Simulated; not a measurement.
# B2W (P6/mmm): reference runs

Reference runs on B2W: the cell as given and a disturbed copy, then over a range of volumes.

All numbers are computed with an electronic-structure code; they aren't measurements. Logs are shortened: lines on timing, memory, paths and dates and some standing lists are left out, and cuts for length are marked.

## (1) The crystal as given

The structure is hexagonal, space group P6/mmm (No. 191). Conventional cell: a = 3.020 Å, b = 3.020 Å, c = 3.050 Å, α = 90.00°, β = 90.00°, γ = 120.00°. Around W (site symmetry 6/mmm) lie 12 B at 2.32 Å. B (site symmetry -6m2) is surrounded by 3 B at 1.74 Å.

## (2) Single point, PBE

File input.yaml:

```yaml
crystal:
  lattice:
    - [3.02, 0.0, 0.0]
    - [-1.51, 2.6153967194, 0.0]
    - [0.0, 0.0, 3.05]
  atoms:
    - { symbol: W, position: [0.0, 0.0, 0.0] }
    - { symbol: B, position: [0.6666666667, 0.3333333333, 0.5] }
    - { symbol: B, position: [0.3333333333, 0.6666666667, 0.5] }
hamiltonian:
  xc: pbe
  pseudopotentials: { kind: paw }
kpoints:
  mp_grid: { grid: [10, 10, 9] }
scf:
  occupations: { method: fermi_dirac, width: 0.05 }
output:
  forces: true
  stress: true
  eigenvalues: true
```

Potentials or basis: built-in PAW.

The run is started by

```
dft run input.yaml --threads 2 --pin off --max-ram 5120MiB --backend cpu --events-out ev --progress --plain --runs-dir out
```

Log:

```text
Warning: RAYON_NUM_THREADS=2 ignored (pool sized by the plan → 2); use --threads N
Engine: dft, x86_64-unknown-linux-gnu
Pseudopotentials: kind: paw
Pseudopotential: W, paw, valence charge 14, recommended cutoff 420 eV (normal), W.paw
Pseudopotential: B, paw, valence charge 3, recommended cutoff 420 eV (normal), B.paw
Functional definition: PBE
  parameter kappa = 0.804
  parameter beta = 0.06672455060314922
  exchange = pbe_x(kappa = kappa, mu = beta*pi^2/3)
  correlation = pbe_c(beta = beta)
Crystal: 3 atoms, lattice volume = 24.090 Å³
Basis set: ecut = 420 eV, 467 PW (Γ), exchange–correlation on 48×48×48 points (8 copies of the dense FFT grid, shifted against one another)
Bands: 14, of which v1, the nominal top of the filled ones, is band 10 counted from 1 (9 counted from 0)
Symmetry: 24 space group operations
Space group: P6/mmm (ITA 191), of the structure as read, at distance tolerance 2.9e-5 Å
k-points: 70 of 900
Non-local potential: W, projectors of the file, l = 0: 3, l = 1: 2, l = 2: 2, l = 3: 1
Non-local potential: B, projectors of the file, l = 0: 2, l = 1: 2, l = 2: 1
PAW form: soft (Blöchl's): semilocal exchange-correlation on the pseudo side does not see the compensation charge
PAW one-centre angular grid: W, 590 points (default); XC on 64 Gauss nodes
PAW one-centre angular grid: B, 110 points (default); XC on 64 Gauss nodes
Initial density: superposition of atomic densities (neutral atoms: chi_scale 0, normalization atom), corrected by the library's trained network
Initial wavefunctions: pseudopotential atomic-orbital guess
Functional: x = pbe(κ = 0.804, μ = 0.2195149727645171), c = pbe(β = 0.06672455060314922)
SCF iter   1: F=—  HF=-10696.563998 eV  |F-HF|=—  |Δ(HF+E_count)|=         —  Δρ=3.61e-3  dr2=2.23e-3  ethr=1.77e-3  ⟨swp⟩=5.8  Hψ=5563  notcnv=0
preconditioner: auto → none  [metal: Δε(μ)=0.025 eV  Ē_g=10.441 eV  σ=0.050 eV  W_gap=0.12  n_scr=8 (ndim 8)  ℏωp=26.2 eV  f_vac=0.000  D(μ)=1.18/eV (n_scr^D=8)  sad-step TF]
SCF iter   2: F=—  HF=-10696.564159 eV  |F-HF|=—  |Δ(HF+E_count)|=   1.60e-4  Δρ=2.25e-3  dr2=1.06e-3  ethr=1.11e-5  ⟨swp⟩=1.3  Hψ=1631  notcnv=0
SCF iter   3: F=—  HF=-10696.564032 eV  |F-HF|=—  |Δ(HF+E_count)|=   1.27e-4  Δρ=2.46e-4  dr2=4.66e-6  ethr=5.28e-6  ⟨swp⟩=2.3  Hψ=1319  notcnv=0
SCF iter   4: F=—  HF=-10696.564036 eV  |F-HF|=—  |Δ(HF+E_count)|=   3.67e-6  Δρ=6.11e-5  dr2=9.44e-7  ethr=2.33e-8  ⟨swp⟩=2.0  Hψ=1671  notcnv=0
iter 5 did not close the SCF: its close was put off for the readings that it lacked (scf_convergence_deferred on its scf_iter line)
SCF iter   5: F=-10696.564035 eV  HF=-10696.564035 eV  |F-HF|=4.51e-9  |Δ(HF+E_count)|=   3.99e-7  Δρ=1.24e-5  dr2=1.16e-8  ethr=4.72e-9  ⟨swp⟩=2.4  Hψ=1596  notcnv=0
SCF iter   6: F=-10696.564036 eV  HF=-10696.564036 eV  |F-HF|=4.42e-10  |Δ(HF+E_count)|=   7.33e-9  Δρ=1.89e-6  dr2=6.91e-10  ethr=5.81e-11  ⟨swp⟩=2.3  Hψ=3241  notcnv=0
SCF 1 converged in 6 iterations: F = -10696.564036 eV  dr2 = 6.91e-10
SCF converged after 6 iterations
Free energy (F): -10696.564036 eV
Harris-Foulkes:  -10696.564036 eV  (|F-HF|=4.42e-10)
Internal energy: -10696.554562 eV  (E = F + TS)
E sigma→0 (E₀):  -10696.559299 eV
Entropy (-TS):   -0.009474 eV (-3.158 meV/atom)
Fermi energy:    22.903471 eV
--- Per-component energies (eV) ---
  E_band       = -15.809877
  E_kinetic    = 566.377997
  E_local      = -628.092709  (includes V_loc(G=0)·N_el)
  E_nonlocal   = 23.079132
  E_hartree    = 238.878482
  E_xc         = -337.241502
  E_vxc        = -323.087044  (∫ρ·V_xc dr)
  E_paw        = -8720.847559  (= ΣΔE_a)
  E_vpaw       = -131.844763  (= ΣTr[D̂ρ^β])
  E_aug_tail   = -0.000066  (compensation charges beyond the density's cutoff)
  E_ewald      = -1838.708337
  E_smearing   = -0.009474  (= −TS)
  E_closure    = 0.000000  (closes the sum)
  Σ components = -10696.564036   (vs F -10696.564036, Δ=0.00e0)
--- Forces (eV/Å), atoms counted from 1 ---
  atom   1  W     -0.00000000     0.00000000     0.00000000
  atom   2  B     -0.00000000     0.00000000     0.00000000
  atom   3  B      0.00000000    -0.00000000    -0.00000000
  max |Σ_I F_I| component: 1.85e-17 eV/Å
--- Stress (GPa, compression-positive) ---
       32.104049      -0.000000      -0.000000
       -0.000000      32.104049      -0.000000
       -0.000000      -0.000000      48.559133
  P = ⅓ Tr σ = 37.5891 GPa (375.891 kbar)
--- Band table (eV; the first three rows and the last of 70) ---
  k-point 0: bands = ["-52.1948", "-16.5723", "-16.3099", "-16.3099", "6.1116", "16.6044", "16.6044", "16.7111", "19.1485", "23.2954", "23.2954", "26.2589", "26.2589", "26.3730"]
  k-point 1: bands = ["-52.1928", "-16.6247", "-16.3053", "-16.3053", "6.3682", "16.1077", "16.7809", "16.7809", "19.6187", "22.2722", "22.2722", "25.6537", "25.6537", "26.5359"]
  k-point 2: bands = ["-52.1877", "-16.7553", "-16.2935", "-16.2935", "7.0947", "14.7703", "17.3064", "17.3064", "20.7291", "20.8519", "20.8519", "24.2099", "24.2099", "26.4171"]
  k-point 69: bands = ["-52.1375", "-16.8528", "-16.7265", "-16.6156", "10.5848", "11.5339", "15.3092", "16.5784", "16.7076", "24.6647", "26.6818", "26.8373", "27.2515", "28.5371"]
```

Run time: 0.73 s. Hardware: 2 threads of Intel Xeon 6975P-C (Granite Rapids), shared host; peak memory 0.35 GiB.

What came out:

```
Free energy            : -10696.5640 eV
Pressure               : 37.6 GPa
Band gap on the k mesh : none (metal or under the smearing width)
```

Stress tensor (GPa, compression positive):
```
32.10  0.00  0.00
 0.00 32.10  0.00
 0.00  0.00 48.56
```

Caveat: the pressure on the cell as given is tens of GPa.

## (3) Single point, PBE (atoms moved at random, drawn with an rms of 0.05 Å)

File input.yaml:

```yaml
crystal:
  lattice:
    - [3.02, 0.0, 0.0]
    - [-1.51, 2.6153967194, 0.0]
    - [0.0, 0.0, 3.05]
  atoms:
    - { symbol: W, position: [0.000767, 0.002751, -0.005845] }
    - { symbol: B, position: [0.658018, 0.329038, 0.505652] }
    - { symbol: B, position: [0.339009, 0.684828, 0.494881] }
hamiltonian:
  xc: pbe
  pseudopotentials: { kind: paw }
kpoints:
  mp_grid: { grid: [10, 10, 9] }
scf:
  occupations: { method: fermi_dirac, width: 0.05 }
output:
  forces: true
  stress: true
  eigenvalues: true
  write_density: true
  write_potential: true
  elf: true
  volumetric_format: npy
```

Potentials or basis: built-in PAW.

The run is started by

```
dft run input.yaml --threads 2 --pin off --max-ram 5120MiB --backend cpu --events-out ev --progress --plain --runs-dir out
```

Log:

```text
Warning: RAYON_NUM_THREADS=2 ignored (pool sized by the plan → 2); use --threads N
[... 9 set-up lines as earlier in the session ...]
Crystal: 3 atoms, lattice volume = 24.090 Å³
Basis set: ecut = 420 eV, 467 PW (Γ), exchange–correlation on 48×48×48 points (8 copies of the dense FFT grid, shifted against one another)
Bands: 14, of which v1, the nominal top of the filled ones, is band 10 counted from 1 (9 counted from 0)
Symmetry: 1 space group operations
Space group: P1 (ITA 1), of the structure as read, at distance tolerance 2.9e-5 Å
k-points: 452 of 900 (time reversal used)
[... 8 set-up lines as earlier in the session ...]
SCF iter   1: F=—  HF=-10696.526576 eV  |F-HF|=—  |Δ(HF+E_count)|=         —  Δρ=3.79e-3  dr2=2.48e-3  ethr=1.77e-3  ⟨swp⟩=5.8  Hψ=36284  notcnv=0
preconditioner: auto → none  [metal: Δε(μ)=0.002 eV  Ē_g=10.434 eV  σ=0.050 eV  W_gap=0.01  n_scr=8 (ndim 8)  ℏωp=26.2 eV  f_vac=0.000  D(μ)=1.34/eV (n_scr^D=20)  sad-step TF]
SCF iter   2: F=—  HF=-10696.526641 eV  |F-HF|=—  |Δ(HF+E_count)|=   6.44e-5  Δρ=2.36e-3  dr2=1.17e-3  ethr=1.24e-5  ⟨swp⟩=1.2  Hψ=10417  notcnv=0
SCF iter   3: F=—  HF=-10696.526484 eV  |F-HF|=—  |Δ(HF+E_count)|=   1.57e-4  Δρ=2.24e-4  dr2=2.74e-6  ethr=5.84e-6  ⟨swp⟩=2.3  Hψ=8473  notcnv=0
SCF iter   4: F=—  HF=-10696.526489 eV  |F-HF|=—  |Δ(HF+E_count)|=   4.69e-6  Δρ=3.95e-5  dr2=3.28e-7  ethr=1.37e-8  ⟨swp⟩=2.0  Hψ=10454  notcnv=0
iter 5 did not close the SCF: its close was put off for the readings that it lacked (scf_convergence_deferred on its scf_iter line)
SCF iter   5: F=-10696.526489 eV  HF=-10696.526489 eV  |F-HF|=9.44e-10  |Δ(HF+E_count)|=   9.33e-8  Δρ=9.86e-6  dr2=1.02e-8  ethr=1.64e-9  ⟨swp⟩=2.2  Hψ=9968  notcnv=0
SCF iter   6: F=-10696.526489 eV  HF=-10696.526489 eV  |F-HF|=1.44e-10  |Δ(HF+E_count)|=   3.93e-9  Δρ=1.30e-6  dr2=2.94e-10  ethr=5.09e-11  ⟨swp⟩=5.8  Hψ=35167  notcnv=0
SCF 1 converged in 6 iterations: F = -10696.526489 eV  dr2 = 2.94e-10
SCF converged after 6 iterations
Free energy (F): -10696.526489 eV
Harris-Foulkes:  -10696.526489 eV  (|F-HF|=1.44e-10)
Internal energy: -10696.515783 eV  (E = F + TS)
E sigma→0 (E₀):  -10696.521136 eV
Entropy (-TS):   -0.010706 eV (-3.569 meV/atom)
Fermi energy:    22.895597 eV
--- Per-component energies (eV) ---
  E_band       = -15.875944
  E_kinetic    = 566.492622
  E_local      = -628.612025  (includes V_loc(G=0)·N_el)
  E_nonlocal   = 23.121048
  E_hartree    = 239.046627
  E_xc         = -337.263500
  E_vxc        = -323.114000  (∫ρ·V_xc dr)
  E_paw        = -8720.860336  (= ΣΔE_a)
  E_vpaw       = -131.857044  (= ΣTr[D̂ρ^β])
  E_aug_tail   = -0.000066  (compensation charges beyond the density's cutoff)
  E_ewald      = -1838.440153
  E_smearing   = -0.010706  (= −TS)
  E_closure    = 0.000000  (closes the sum)
  Σ components = -10696.526489   (vs F -10696.526489, Δ=0.00e0)
--- Forces (eV/Å), atoms counted from 1 ---
  atom   1  W     -0.09766402     0.03731969     0.38268608
  atom   2  B      0.17474758     0.94596306    -0.42231929
  atom   3  B     -0.07707878    -0.98328630     0.03964396
  max |Σ_I F_I| component: 1.08e-5 eV/Å
--- Stress (GPa, compression-positive) ---
       32.973328       0.092679      -0.167388
        0.092679      32.618845      -0.125002
       -0.167388      -0.125002      49.039462
  P = ⅓ Tr σ = 38.2105 GPa (382.105 kbar)
--- Band table (eV; the first three rows and the last of 452) ---
  k-point 0: bands = ["-52.1980", "-16.5756", "-16.3308", "-16.2970", "6.1117", "16.3859", "16.7019", "16.8117", "19.1555", "23.2205", "23.3462", "25.8185", "26.0180", "26.3762"]
  k-point 1: bands = ["-52.1959", "-16.6281", "-16.3260", "-16.2924", "6.3682", "16.0920", "16.5731", "16.9871", "19.6215", "22.0932", "22.4224", "25.4114", "25.8849", "26.5460"]
  k-point 2: bands = ["-52.1908", "-16.7586", "-16.3139", "-16.2809", "7.0946", "14.7628", "17.0899", "17.5132", "20.6248", "20.7278", "21.0592", "23.9933", "24.4457", "26.4224"]
  k-point 451: bands = ["-52.1445", "-16.8696", "-16.8642", "-16.4044", "9.7790", "13.3090", "14.7713", "15.1955", "17.7092", "24.4681", "24.9571", "26.3522", "27.9454", "28.4346"]
```

rho_z.tsv:

```text
# z_ang	rho[e/angstrom^3]
# format = dft-planar-average/11
# lattice	3.020000000	0.000000000	0.000000000
# lattice	-1.510000000	2.615396719	0.000000000
# lattice	0.000000000	0.000000000	3.050000000
# sites	3
# site	74	-0.001837670	0.007194956	-0.017827250
# site	5	1.490366980	0.860564906	1.542238600
# site	5	-0.010283100	1.791096905	1.509387050
0.000000	1.355771e0
0.127083	1.330146e0
0.254167	1.249148e0
0.381250	1.099058e0
0.508333	9.063772e-1
0.635417	7.277612e-1
[... 16 lines left out ...]
2.795833	1.283648e0
2.922917	1.343837e0
```

Wall time 5 s (2 threads of Intel Xeon 6975P-C (Granite Rapids), shared host); peak memory 0.5 GiB.

What came out:

```
Free energy            : -10696.5265 eV
Pressure               : 38.2 GPa
Largest force          : 1.051 eV/Å
Band gap on the k mesh : none (metal or under the smearing width)
```

Forces in eV/Å, atoms in the order of the input:
```
W   -0.098  0.037  0.383
B    0.175  0.946 -0.422
B   -0.077 -0.983  0.040
```

Spin-orbit coupling is left out, which matters for the levels of W.

## (4) Single point, PBE, 7.55 Å³/atom (volume scaled by 0.94)

File input.yaml:

```yaml
crystal:
  lattice:
    - [2.9583500483, 0.0, 0.0]
    - [-1.4791750242, 2.5620062951, 0.0]
    - [0.0, 0.0, 2.9877376316]
  atoms:
    - { symbol: W, position: [0.0, 0.0, 0.0] }
    - { symbol: B, position: [0.6666666667, 0.3333333333, 0.5] }
    - { symbol: B, position: [0.3333333333, 0.6666666667, 0.5] }
hamiltonian:
  xc: pbe
  pseudopotentials: { kind: paw }
kpoints:
  mp_grid: { grid: [10, 10, 9] }
scf:
  occupations: { method: fermi_dirac, width: 0.05 }
output:
  forces: true
  stress: true
  eigenvalues: true
```

The run is started by

```
dft run input.yaml --threads 2 --pin off --max-ram 5120MiB --backend cpu --events-out ev --progress --plain --runs-dir out
```

It took 0.57 s on 2 threads of Intel Xeon 6975P-C (Granite Rapids), shared host; peak memory 0.34 GiB.

The run converged. Its results:

- Free energy: -10696.0831 eV
- Pressure: 70.6 GPa
- Band gap on the k mesh: none (metal or under the smearing width)

Caveat: the pressure holds a Pulay correction of +0.3 GPa for the finite cutoff.

## (5) Single point, PBE, 7.71 Å³/atom (volume scaled by 0.96)

input.yaml, as its differences from that of step 4:

```diff
@@ -2,5 +2,5 @@
   lattice:
-    - [2.9583500483, 0.0, 0.0]
-    - [-1.4791750242, 2.5620062951, 0.0]
-    - [0.0, 0.0, 2.9877376316]
+    - [2.9791841858, 0.0, 0.0]
+    - [-1.4895920929, 2.5800491874, 0.0]
+    - [0.0, 0.0, 3.0087787307]
   atoms:
```

The run is started by

```
dft run input.yaml --threads 2 --pin off --max-ram 5120MiB --backend cpu --events-out ev --progress --plain --runs-dir out
```

Run time: 0.56 s. Hardware: 2 threads of Intel Xeon 6975P-C (Granite Rapids), shared host; peak memory 0.33 GiB.

Results (log left out):

```
Free energy            : -10696.2769 eV
Pressure               : 58.5 GPa
Band gap on the k mesh : none (metal or under the smearing width)
```

## (6) Single point, PBE, 7.87 Å³/atom (volume scaled by 0.98)

input.yaml, as its differences from that of step 5:

```diff
@@ -2,5 +2,5 @@
   lattice:
-    - [2.9791841858, 0.0, 0.0]
-    - [-1.4895920929, 2.5800491874, 0.0]
-    - [0.0, 0.0, 3.0087787307]
+    - [2.9997309329, 0.0, 0.0]
+    - [-1.4998654665, 2.5978431924, 0.0]
+    - [0.0, 0.0, 3.0295295846]
   atoms:
```

Potentials or basis: built-in PAW.

The run is started by

```
dft run input.yaml --threads 2 --pin off --max-ram 5120MiB --backend cpu --events-out ev --progress --plain --runs-dir out
```

It took 0.59 s on 2 threads of Intel Xeon 6975P-C (Granite Rapids), shared host; peak memory 0.35 GiB.

The run converged. Its results:

- Free energy: -10696.4362 eV
- Pressure: 47.6 GPa
- Band gap on the k mesh: none (metal or under the smearing width)

## (7) Single point, PBE, 8.03 Å³/atom

input.yaml, as its differences from that of step 6:

```diff
@@ -2,5 +2,5 @@
   lattice:
-    - [2.9997309329, 0.0, 0.0]
-    - [-1.4998654665, 2.5978431924, 0.0]
-    - [0.0, 0.0, 3.0295295846]
+    - [3.02, 0.0, 0.0]
+    - [-1.51, 2.6153967194, 0.0]
+    - [0.0, 0.0, 3.05]
   atoms:
```

The run is started by

```
dft run input.yaml --threads 2 --pin off --max-ram 5120MiB --backend cpu --events-out ev --progress --plain --runs-dir out
```

Wall time 0.79 s (2 threads of Intel Xeon 6975P-C (Granite Rapids), shared host); peak memory 0.35 GiB.

It converged, with:

* Free energy: -10696.5640 eV
* Pressure: 37.6 GPa
* Band gap on the k mesh: none (metal or under the smearing width)

## (8) Single point, PBE, 8.19 Å³/atom (volume scaled by 1.02)

input.yaml, as its differences from that of step 7:

```diff
@@ -2,5 +2,5 @@
   lattice:
-    - [3.02, 0.0, 0.0]
-    - [-1.51, 2.6153967194, 0.0]
-    - [0.0, 0.0, 3.05]
+    - [3.0400005829, 0.0, 0.0]
+    - [-1.5200002914, 2.6327177323, 0.0]
+    - [0.0, 0.0, 3.0701992642]
   atoms:
@@ -20 +20,5 @@
   eigenvalues: true
+  write_density: true
+  write_potential: true
+  elf: true
+  volumetric_format: npy
```

The run is started by

```
dft run input.yaml --threads 2 --pin off --max-ram 5120MiB --backend cpu --events-out ev --progress --plain --runs-dir out
```

It took 0.75 s on 2 threads of Intel Xeon 6975P-C (Granite Rapids), shared host; peak memory 0.36 GiB.

It converged, with:

| Item | Value |
| --- | --- |
| Free energy | -10696.6632 eV |
| Pressure | 28.5 GPa |
| Band gap on the k mesh | none (metal or under the smearing width) |

## (9) Single point, PBE, 8.35 Å³/atom (volume scaled by 1.04)

input.yaml, as its differences from that of step 8:

```diff
@@ -2,5 +2,5 @@
   lattice:
-    - [3.0400005829, 0.0, 0.0]
-    - [-1.5200002914, 2.6327177323, 0.0]
-    - [0.0, 0.0, 3.0701992642]
+    - [3.0597413995, 0.0, 0.0]
+    - [-1.5298706998, 2.649813781, 0.0]
+    - [0.0, 0.0, 3.0901361817]
   atoms:
@@ -20,5 +20 @@
   eigenvalues: true
-  write_density: true
-  write_potential: true
-  elf: true
-  volumetric_format: npy
```

Potentials or basis: built-in PAW.

The run is started by

```
dft run input.yaml --threads 2 --pin off --max-ram 5120MiB --backend cpu --events-out ev --progress --plain --runs-dir out
```

It took 0.63 s on 2 threads of Intel Xeon 6975P-C (Granite Rapids), shared host; peak memory 0.35 GiB.

It converged, with:

```
Free energy            : -10696.7363 eV
Pressure               : 20.2 GPa
Band gap on the k mesh : none (metal or under the smearing width)
```

## (10) Single point, PBE, 8.51 Å³/atom (volume scaled by 1.06)

input.yaml, as its differences from that of step 9:

```diff
@@ -2,5 +2,5 @@
   lattice:
-    - [3.0597413995, 0.0, 0.0]
-    - [-1.5298706998, 2.649813781, 0.0]
-    - [0.0, 0.0, 3.0901361817]
+    - [3.0792307237, 0.0, 0.0]
+    - [-1.5396153619, 2.6666920308, 0.0]
+    - [0.0, 0.0, 3.1098191084]
   atoms:
```

The run is started by

```
dft run input.yaml --threads 2 --pin off --max-ram 5120MiB --backend cpu --events-out ev --progress --plain --runs-dir out
```

Run time: 0.67 s. Hardware: 2 threads of Intel Xeon 6975P-C (Granite Rapids), shared host; peak memory 0.35 GiB.

It converged, with:

```yaml
Free_energy: -10696.7857 eV
Pressure: 12.7 GPa
Band_gap_on_the_k_mesh: none (metal or under the smearing width)
```

## (11) Equation of state, PBE

Potentials or basis: built-in PAW.

This step only gathers the single runs of the series.

Results:

* Equilibrium volume: 8.82 Å³/atom (rough: see the caveat)
* Bulk modulus at fixed shape and positions: 331 GPa (rough)

Energy against volume, from the lowest point:
| volume (Å³/atom) | energy (meV/atom) |
| --- | --- |
| 7.548 | 234.21 |
| 7.709 | 169.58 |
| 7.870 | 116.49 |
| 8.030 | 73.88 |
| 8.191 | 40.83 |
| 8.351 | 16.46 |
| 8.512 | 0.00 |

Caveat: the minimum lies near or beyond the end of the volumes run; the cell was scaled at fixed shape and fractional positions, which overstates the stiffness of a crystal with free parameters, most of all of layers and chains. Spin-orbit coupling is left out, which matters for the levels of W.

## (12) The runs side by side

```tsv
task	cell	gap on the mesh (eV)	pressure (GPa)
single point	as given	none	37.6
single point	atoms moved at random, drawn with an rms of 0.05 Å	none	38.2
equation of state	as given	-	-
```

Alike in all rows: level PBE; potentials or basis built-in PAW; no spin polarisation; k mesh 10 × 10 × 9; cutoff (eV) 420; smearing fermi-dirac 0.05 eV.

Caveats: the pressure on the cell as given is tens of GPa (some runs); the minimum lies near or beyond the end of the volumes run (some runs); the cell was scaled at fixed shape and fractional positions, which overstates the stiffness of a crystal with free parameters, most of all of layers and chains (some runs).

Total energies depend on the potentials used, so only differences within one code and one set of settings carry meaning.
